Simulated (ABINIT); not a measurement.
# TaRu (Cmmm) in ABINIT: a series of runs, part 2 of 2

ABINIT 10.8.3 (patched build). The steps go on from the part before.

### 3 Single point, LDA

Contents of run.abi:

```
# Pseudopotentials
pp_dirpath "./"
pseudos "Ta.GGA_PBE-JTH.xml, Ru.GGA_PBE-JTH.xml"

# Structure
acell 2.8669271063 2.8669271063 4.162423 Angstrom
rprim
     0.5769668843    -0.8167675400     0.0000000000
     0.5769668843     0.8167675400     0.0000000000
     0.0000000000     0.0000000000     1.0000000000
ntypat 2
znucl 73 44
natom 2
typat 1 2
xred
     0.5000000000     0.5000000000     0.5000000000
     0.0000000000     0.0000000000     0.0000000000
chkprim 0
chksymtnons 0
tolsym 1.0e-6

# Plane-wave basis
ecut 625.861884 eV
pawecutdg 45.0

# k points
kptopt 1
ngkpt 10 10 7
nshiftk 1
shiftk 0.0 0.0 0.0

# Exchange and correlation
ixc 7

# Bands and occupations
nband 19
occopt 3
tsmear 0.05 eV

# SCF cycle
nstep 100
tolvrs 1.0e-9

# Output
iomode 3
prtwf 0
prtden 0
prteig 0
prtebands 0
```

Potentials or basis: JTH PAW PBE v2.0.

Started as:

```console
$ abinit run.abi > log 2>&1
```

run.abo:

```text
.Version 10.8.3 of ABINIT
 Symmetries : space group Cm m m (# 65); Bravais oC (1-face-center ortho.)
================================================================================
 Values of the parameters that define the memory need of the present run
     intxc =       0    ionmov =       0      iscf =      17    lmnmax =      18
     lnmax =       6     mgfft =      36  mpssoang =       3    mqgrid =    3001
     natom =       2  nloc_mem =       2    nspden =       1   nspinor =       1
    nsppol =       1      nsym =       8    n1xccc =       1    ntypat =       2
    occopt =       3   xclevel =       1
       mpw =        1164          nfft =       20736          nkpt =         124
 PAW method is used; the additional fine FFT grid is defined by:
   mgfftf=        48    nfftf =     62208
================================================================================
================================================================================

--------------------------------------------------------------------------------
------------- Echo of variables that govern the present computation ------------
--------------------------------------------------------------------------------
 -outvars: echo values of preprocessed input variables --------
            acell      5.4177070538E+00  5.4177070538E+00  7.8658394902E+00 Bohr
              amu      1.80947900E+02  1.01070000E+02
          chkprim           0
      chksymtnons           0
             ecut      2.30000000E+01 Hartree
                       outvar_i_n : Printing only first  50 k-points.
              ixc           7
                       outvar_i_n : Printing only first  50 k-points.
         kptrlatt       10    0    0      0   10    0      0    0    7
          kptrlen      5.41770705E+01
            natom           2
            nband          19
            ngfft          24      24      36
          ngfftdg          36      36      48
             nkpt         124
            nstep         100
             nsym           8
           ntypat           2
                       prtocc : prtvol=0, do not print more k-points.
           occopt           3
        pawecutdg      4.50000000E+01 Hartree
           prtden           0
        prtebands           0
           prteig           0
            prtwf           0
            rprim      5.7696688430E-01 -8.1676754000E-01  0.0000000000E+00
                       5.7696688430E-01  8.1676754000E-01  0.0000000000E+00
                       0.0000000000E+00  0.0000000000E+00  1.0000000000E+00
          spgroup          65
           tolsym      1.00000000E-06
           tolvrs      1.00000000E-09
           tsmear      1.83746611E-03 Hartree
            typat      1  2
           useylm           1
                       outvars : Printing only first  50 k-points.
           xangst      1.6541220000E+00  0.0000000000E+00  2.0812115000E+00
                       0.0000000000E+00  0.0000000000E+00  0.0000000000E+00
            xcart      3.1258375589E+00  0.0000000000E+00  3.9329197451E+00
                       0.0000000000E+00  0.0000000000E+00  0.0000000000E+00
             xred      5.0000000000E-01  5.0000000000E-01  5.0000000000E-01
                       0.0000000000E+00  0.0000000000E+00  0.0000000000E+00
            znucl       73.00000   44.00000

================================================================================

 chkinp: Checking input parameters for consistency.

================================================================================
== DATASET  1 ==================================================================

--- !DatasetInfo
iteration_state: {dtset: 1, }
dimensions: {natom: 2, nkpt: 124, mband: 19, nsppol: 1, nspinor: 1, nspden: 1, mpw: 1164, }
[... 99 lines left out ...]
- [  0.0000E+00,   0.0000E+00,   0.0000E+00, Ru]
cartesian_forces: # hartree/bohr
- [ -0.00000000E+00,  -0.00000000E+00,  -0.00000000E+00, ]
- [ -0.00000000E+00,  -0.00000000E+00,  -0.00000000E+00, ]
force_length_stats: {min:   0.00000000E+00, max:   0.00000000E+00, mean:   0.00000000E+00, }
...

 Integrated electronic density in atomic spheres:
 ------------------------------------------------
 Atom  Sphere_radius  Integrated_density
    1        2.41973         10.64665926
    2        2.21047         13.71748606

================================================================================

 ----iterations are completed or convergence reached----

 Mean square residual over all n,k,spin=   60.713E-08; max=  63.870E-05
 reduced coordinates (array xred) for    2 atoms
       0.500000000000      0.500000000000      0.500000000000
       0.000000000000      0.000000000000      0.000000000000
 rms dE/dt=  0.0000E+00; max dE/dt=  0.0000E+00; dE/dt below (all hartree)
    1       0.000000000000      0.000000000000      0.000000000000
    2       0.000000000000      0.000000000000      0.000000000000

 cartesian coordinates (angstrom) at end:
    1      1.65412200003713     0.00000000000000     2.08121150000000
    2      0.00000000000000     0.00000000000000     0.00000000000000

 cartesian forces (hartree/bohr) at end:
    1     -0.00000000000000    -0.00000000000000    -0.00000000000000
    2     -0.00000000000000    -0.00000000000000    -0.00000000000000
 frms,max,avg= 0.0000000E+00 0.0000000E+00   0.000E+00  0.000E+00  0.000E+00 h/b

 cartesian forces (eV/Angstrom) at end:
    1     -0.00000000000000    -0.00000000000000    -0.00000000000000
    2     -0.00000000000000    -0.00000000000000    -0.00000000000000
 frms,max,avg= 0.0000000E+00 0.0000000E+00   0.000E+00  0.000E+00  0.000E+00 e/A
 length scales=  5.417707053848  5.417707053848  7.865839490179 bohr
              =  2.866927106300  2.866927106300  4.162423000000 angstroms
 Fermi (or HOMO) energy (hartree) =   0.24153   Average Vxc (hartree)=  -0.47426
 Eigenvalues (hartree) for nkpt= 124  k points:
 kpt#   1, nband= 19, wtk=  0.00143, kpt=  0.0000  0.0000  0.0000 (reduced coord)
  -2.42361   -2.25571   -1.32721   -1.31925   -1.31275   -1.02527   -1.00965   -1.00441
  -0.05944    0.04148    0.10777    0.14366    0.18246    0.22937    0.22948    0.27703
   0.33568    0.36939    0.37566
      occupation numbers for kpt#   1
   2.00000    2.00000    2.00000    2.00000    2.00000    2.00000    2.00000    2.00000
   2.00000    2.00000    2.00000    2.00000    2.00000    1.99733    1.99718    0.00000
   0.00000    0.00000    0.00000
 prteigrs : prtvol=0 or 1, do not print more k-points.

--- !EnergyTerms
iteration_state     : {dtset: 1, }
comment             : Components of total free energy in Hartree
kinetic             :  1.75616596743991E+01
hartree             :  2.39782299614459E+01
xc                  : -1.19693256477460E+01
Ewald energy        : -1.27702924663812E+02
psp_core            :  1.45358563355674E+01
local_psp           : -6.12902095627681E+01
PAW spherical_terms : -1.02517251320353E+01
internal            : -1.55138439034949E+02
'-kT*entropy'       : -7.23137270091367E-04
total_energy        : -1.55139162172219E+02
total_energy_eV     : -4.22155166374615E+03
...

--- !EnergyTermsDC
iteration_state     : {dtset: 1, }
comment             : '"Double-counting" decomposition of free energy'
band_energy         : -2.16721106103238E+01
Ewald energy        : -1.27702924663812E+02
psp_core            :  1.45358563355674E+01
xc_dc               : -2.68063927070402E+01
PAW spherical_terms :  6.50712772305048E+00
internal            : -1.55138443922558E+02
'-kT*entropy'       : -7.23137270091367E-04
total_energy_dc     : -1.55139167059828E+02
total_energy_dc_eV  : -4.22155179674476E+03
...

--- !EnergyTermsWithPAWCore
iteration_state     : {dtset: 1, }
comment             : 'Components of total free energy, including PAW core contributions'
Total energy        : -2.01225071747917E+04
Total energy DC     : -2.01225071796793E+04
Total energy (eV)   : -5.47561314970781E+05
Total energy DC (eV): -5.47561315103780E+05
...

 Cartesian components of stress tensor (hartree/bohr^3)
  sigma(1 1)=  4.28083526E-04  sigma(3 2)=  0.00000000E+00
  sigma(2 2)=  5.00787285E-04  sigma(3 1)=  0.00000000E+00
  sigma(3 3)=  4.63181697E-04  sigma(2 1)=  0.00000000E+00

-Cartesian components of stress tensor (GPa)         [Pressure= -1.3652E+01 GPa]
- sigma(1 1)=  1.25946522E+01  sigma(3 2)=  0.00000000E+00
- sigma(2 2)=  1.47336706E+01  sigma(3 1)=  0.00000000E+00
- sigma(3 3)=  1.36272760E+01  sigma(2 1)=  0.00000000E+00

== END DATASET(S) ==============================================================
================================================================================

 -outvars: echo values of variables after computation  --------
            acell      5.4177070538E+00  5.4177070538E+00  7.8658394902E+00 Bohr
           etotal     -1.5513916706E+02
            fcart     -0.0000000000E+00 -0.0000000000E+00 -0.0000000000E+00
                      -0.0000000000E+00 -0.0000000000E+00 -0.0000000000E+00
            rprim      5.7696688430E-01 -8.1676754000E-01  0.0000000000E+00
                       5.7696688430E-01  8.1676754000E-01  0.0000000000E+00
                       0.0000000000E+00  0.0000000000E+00  1.0000000000E+00
           strten      4.2808352584E-04  5.0078728455E-04  4.6318169660E-04
                       0.0000000000E+00  0.0000000000E+00  0.0000000000E+00
           xangst      1.6541220000E+00  0.0000000000E+00  2.0812115000E+00
                       0.0000000000E+00  0.0000000000E+00  0.0000000000E+00
             xred      5.0000000000E-01  5.0000000000E-01  5.0000000000E-01
                       0.0000000000E+00  0.0000000000E+00  0.0000000000E+00
 Calculation completed.
```

Hardware: 1 thread of Arm Neoverse V1, shared host.

Results:

```yaml
Free_energy: -4221.5518 eV
Pressure: -13.7 GPa
Band_gap_on_the_k_mesh: none (metal or under the smearing width)
Valence_electrons_inside_the_program's_atomic_spheres: Ta 10.65; Ru 13.72
```

Caveat: the PAW data sets were made with another functional, which shifts forces and pressure a little. The run has no spin-orbit coupling, so splittings on Ta are missing.
